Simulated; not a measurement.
## Te$_{2}$Mo: C interstitial

The calculation used DFT PBE+D3(BJ), scalar-relativistic, plane waves, PAW. Run with 420 eV cutoff, 3×3×2 k-mesh, shifted by half a step, Gaussian smearing of 0.01 eV, collinear spin in charge +1, +3 alone.

Host crystal, relaxed:

```xyz
6
Lattice="3.4970 0.0000 0.0000 -1.7485 3.0285 0.0000 0.0000 0.0000 13.7022" Properties=species:S:1:pos:R:3 pbc="T T T"
Te    0.0000    2.0190    1.6083
Te    1.7485    1.0095    8.4599
Te    1.7485    1.0095   12.0939
Te    0.0000    2.0190    5.2422
Mo    0.0000    2.0190   10.2769
Mo    1.7485    1.0095    3.4252
```

Supercell of 24 atoms, rows in host cell vectors: 2 0 0; -2 -2 0; 0 0 -1. Atoms relax at the host's cell from a start displaced at random by 0.06 Å near the defect, so other minima may exist. The cell is small, so energies carry finite-size errors of tenths of an eV. The host's Kohn–Sham gap is 0.60 eV.

Spin-orbit coupling is left out, which matters for the bands and energies of heavy elements.

Defect: C interstitial, charge +3.

Command:

```bash
dft run input.yaml --threads 4 --pin off --max-ram 10240MiB --backend cpu --events-out ev --progress --plain --runs-dir out
```

The input:

```yaml
crystal:
  lattice:
    - [6.9939444644, 0.0, 0.0]
    - [-3.4969722322, -6.0569335788, 0.0]
    - [0.0, 0.0, -13.7021602726]
  atoms:
    - { symbol: Te, position: [0.8395644097, 0.1626670856, 0.8784892739] }
    - { symbol: Te, position: [0.339628503, 0.1614247243, 0.882252711] }
    - { symbol: Te, position: [0.8408037725, 0.6625966179, 0.8822535002] }
    - { symbol: Te, position: [0.340279939, 0.6619557136, 0.8825306205] }
    - { symbol: Te, position: [0.1622266849, 0.3267103412, 0.3864545512], spin: 0.143 }
    - { symbol: Te, position: [0.6687646794, 0.3334244069, 0.3864169495] }
    - { symbol: Te, position: [0.1741172511, 0.8316415222, 0.3868234666], spin: 0.143 }
    - { symbol: Te, position: [0.6787369805, 0.8375201807, 0.3882951304], spin: 0.143 }
    - { symbol: Te, position: [0.1682212823, 0.3355924902, 0.1206693528] }
    - { symbol: Te, position: [0.6673939674, 0.3347928792, 0.1189428377] }
    - { symbol: Te, position: [0.1666740305, 0.8355258359, 0.1185254631] }
    - { symbol: Te, position: [0.6666013037, 0.8339758782, 0.1206783258] }
    - { symbol: Te, position: [0.8479663575, 0.1547937704, 0.6204568091], spin: 0.143 }
    - { symbol: Te, position: [0.3406099431, 0.1534585024, 0.613248246], spin: 0.143 }
    - { symbol: Te, position: [0.8449553574, 0.6656583945, 0.6166637576], spin: 0.143 }
    - { symbol: Te, position: [0.340579257, 0.6616651252, 0.6142757338] }
    - { symbol: Mo, position: [0.8321492977, 0.1700736093, 0.2521158859] }
    - { symbol: Mo, position: [0.3356982227, 0.1650723249, 0.2542145357] }
    - { symbol: Mo, position: [0.8371288853, 0.6664819434, 0.2542123122] }
    - { symbol: Mo, position: [0.3304170743, 0.6717428859, 0.251817377] }
    - { symbol: Mo, position: [0.1808258435, 0.3321105185, 0.747874546] }
    - { symbol: Mo, position: [0.6694723767, 0.332751266, 0.7484899697] }
    - { symbol: Mo, position: [0.1744090709, 0.8278233902, 0.7475107002] }
    - { symbol: Mo, position: [0.6701235685, 0.8214082168, 0.7478776268] }
    - { symbol: C, position: [-0.0406017096, 0.0479608353, 0.4930389156], spin: 0.143 }
  host:
    lattice:
      - [3.4969722322, 0.0, 0.0]
      - [-1.7484861161, 3.0284667894, 0.0]
      - [0.0, 0.0, 13.7021602726]
    atoms:
      - { symbol: Te, position: [0.3333333333, 0.6666666667, 0.1173720493] }
      - { symbol: Te, position: [0.6666666667, 0.3333333333, 0.6174163961] }
      - { symbol: Te, position: [0.6666666667, 0.3333333333, 0.8826279507] }
      - { symbol: Te, position: [0.3333333333, 0.6666666667, 0.3825836039] }
      - { symbol: Mo, position: [0.3333333333, 0.6666666667, 0.7500222247] }
      - { symbol: Mo, position: [0.6666666667, 0.3333333333, 0.2499777753] }
total_charge: 3
basis:
  ecutwfc: 420
  xc_grid: 2
kpoints:
  mp_grid: { grid: [3, 3, 2], shift: [0.0, 0.0, 0.5] }
hamiltonian:
  xc: pbe
  dispersion: d3bj
scf:
  occupations: { method: gaussian, width: 0.01 }
output:
  forces: true
  stress: false
  eigenvalues: true
  populations: true
  charged_corrections:
    defect_position: [0.0, 0.0, 0.5]
    epsilon: [[22.4667, 0.0, 0.0], [0.0, 22.4667, 0.0], [0.0, 0.0, 13.2018]]
magnetization:
  spin_polarized: true
relax:
  adjacent_minimum: "off"
  f_tol: 0.025
  max_steps: 45
```

From the output:

```
Warning: RAYON_NUM_THREADS=4 ignored (pool sized by the plan → 4); use --threads N
Crystal: 25 atoms, lattice volume = 580.449 Å³
Basis set: ecut = 420 eV, 11367 PW (Γ), exchange–correlation on 96×96×192 points (8 copies of the dense FFT grid, shifted against one another)
Bands: 223, of which v1, the nominal top of the filled ones, is band 185 counted from 1 (184 counted from 0)
Symmetry: 1 space group operations
Space group: P1 (ITA 1), of the structure as read, at distance tolerance 8.3e-5 Å
k-points: 9 of 18 (time reversal used)
relax step   1: F+E_penalty+E_count = -151632.28552759 eV  Δ(F+E_penalty+E_count) = +0.000e0 eV  max|allowed force component| = 4.302e-1 eV/Å  Δτ_max = 0.0000 Å
relax step   2: F+E_penalty+E_count = -151631.97832321 eV  Δ(F+E_penalty+E_count) = +3.072e-1 eV  max|allowed force component| = 1.342e0 eV/Å  Δτ_max = 0.1940 Å
relax step   3: F+E_penalty+E_count = -151632.33870219 eV  Δ(F+E_penalty+E_count) = -5.317e-2 eV  max|allowed force component| = 1.609e-1 eV/Å  Δτ_max = 0.0917 Å
relax step   4: F+E_penalty+E_count = -151632.33542753 eV  Δ(F+E_penalty+E_count) = +3.275e-3 eV  max|allowed force component| = 1.222e-1 eV/Å  Δτ_max = 0.1000 Å
relax step   5: F+E_penalty+E_count = -151632.34827238 eV  Δ(F+E_penalty+E_count) = -9.570e-3 eV  max|allowed force component| = 6.200e-2 eV/Å  Δτ_max = 0.0500 Å
relax step   6: F+E_penalty+E_count = -151632.34997396 eV  Δ(F+E_penalty+E_count) = -1.702e-3 eV  max|allowed force component| = 1.001e-2 eV/Å  Δτ_max = 0.0231 Å
SCF converged after 13 iterations
Free energy (F): -151632.349974 eV
E sigma→0 (E₀):  -151632.349970 eV
Fermi energy:    13.066622 eV
```

The relaxation gained 0.06 eV in 6 steps. The run took 20 min on 4 threads of Arm Neoverse V2, with other jobs on the host, peak memory 3.5 GiB.